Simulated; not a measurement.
**CaGe2: strain energy, fitted**

CaGe2, P-3m1, a = 4.005 Å, c = 4.855 Å. The structure is a Materials Project entry; whether it is the stable form wasn't checked. The program: PBEsol, PAW, 420 eV, Γ-centred 12×12×10 mesh on 3 atoms, Gaussian smearing 0.10 eV; no spin polarisation. Series: shear of c along a, cell held, atoms relaxed; x is the strain in per cent (engineering shear). y is the free energy over the unstrained cell, V0 = 22.484 Å³/atom. Symmetry makes y even in x.

| x (%) | y (meV/atom) |
| --- | --- |
| 0.0 | 0.00 |
| 1.0 | 0.27 |
| 2.0 | 1.08 |
| 3.0 | 2.43 |
| 4.0 | ? |
| 6.0 | 9.71 |

Question: Fit y = c2 x² + c4 x⁴ to the other rows, turn c2 into a modulus, and predict the missing energy.

Answer: Least squares on the rows shown. y = 0.2701 x² − 9.903×10⁻⁶ x⁴. In eV per unit strain² c2 is 2.701; this is the shear stiffness (E = ½ C V0 γ²): 2 × 2.701 × 160.2 / (22.484) = 38 GPa. At x = 4.0 the fit asked for gives 4.32 meV/atom. The run gave 4.31 meV/atom, so the fit is 0.01 meV/atom too high, a small miss on the scale of the series.

Wall time of the runs with 3 atoms in the input, where recorded: PBEsol single point, 7 s; PBEsol relaxation (5 runs), 53 to 75 s each. They ran on one thread (processor not recorded). This isn't a like-for-like benchmark. The program was a development build.
